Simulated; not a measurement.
Computed with DFT PBE, scalar-relativistic, plane waves, PAW. Cutoff 420 eV, Γ-centred meshes of about 0.25 Å⁻¹ or finer for metals and 0.3 Å⁻¹ for insulators (2π included), Gaussian smearing. No spin polarisation.

All energies are static (0 K, no zero-point motion).

Two relaxed structures of ZrB2:

1.

Space group P6/mmm (No. 191). a = 3.171 Å, b = 3.171 Å, c = 3.543 Å, α = 90.00°, β = 90.00°, γ = 120.00°
```
atom  site  symmetry       x       y       z
  Zr    1b     6/mmm  0.0000  0.0000  0.5000
   B    2c      -6m2  0.3333  0.6667  0.0000
```

2.

Space group R-3m:H (No. 166). a = 3.157 Å, b = 3.157 Å, c = 23.313 Å, α = 90.00°, β = 90.00°, γ = 120.00°
```tsv
atom	site	symmetry	x	y	z
Zr	6c	3m	0.3333	0.6667	0.7423
B	6c	3m	0.6667	0.3333	0.6675
B	6c	3m	0.3333	0.6667	0.8434
```

**Question.** Which form is favoured at zero pressure, and by what margin per atom?

**Answer.** Cell 1 is lower, by 0.44 eV/atom. Cell 1 has the AlB2 type, space group P6/mmm (No. 191), 10.3 Å³/atom and no gap on its mesh; cell 2 has space group R-3m (No. 166), 11.2 Å³/atom and no gap. Counting B atoms around Zr (those within 1.25 times the shortest such distance or 1.15 times the sum of covalent radii, 1.27 where that leaves under three), cell 1 has Zr 12 and cell 2 has Zr 10. Cell 1 and cell 2 both hold B–B nets. The denser one is the lower, and pressure would at first widen the difference. In cell 1, Zr is surrounded by 12 B at 2.55 Å and 6 Zr at 3.17 Å; around B lie 3 B at 1.83 Å and 6 Zr at 2.55 Å. In cell 2, Zr has 1 B at 2.36 Å, 9 B at 2.52–2.62 Å and 6 Zr at 3.16 Å; around B on its first site lie 3 B at 1.82 Å and 6 Zr at 2.52–2.55 Å; around B on its second site lie 3 B at 1.88 Å, 1 Zr at 2.36 Å and 3 Zr at 2.62 Å. Both come from trial cells of a structure search. Cell 1 has the structure into which a cell as deposited in COD relaxes.

Trial moments fell under 0.15 μB along the way in P6/mmm and R-3m; another start might hold them. With atoms moved at random, cell 1 came back. Cell 2 had no clear such test and can be a saddle point.

Wall time of the runs, where recorded: PBE single point (2 runs, 3 to 6 atoms), 3 to 13 s each on one thread; PBE cell relaxation (3 runs, 3 to 6 atoms), 12 to 85 s each on one thread; PBE phonon run, 1.9 min on 3 threads. They ran on Arm Neoverse V2. Launch command of the longest: `dft run input.yaml --threads 3 --pin off --max-ram 7680MiB --backend cpu --events-out ev --progress --plain --runs-dir out`. This isn't a like-for-like benchmark. The hosts were shared, so the times are rough. The program was a development build.
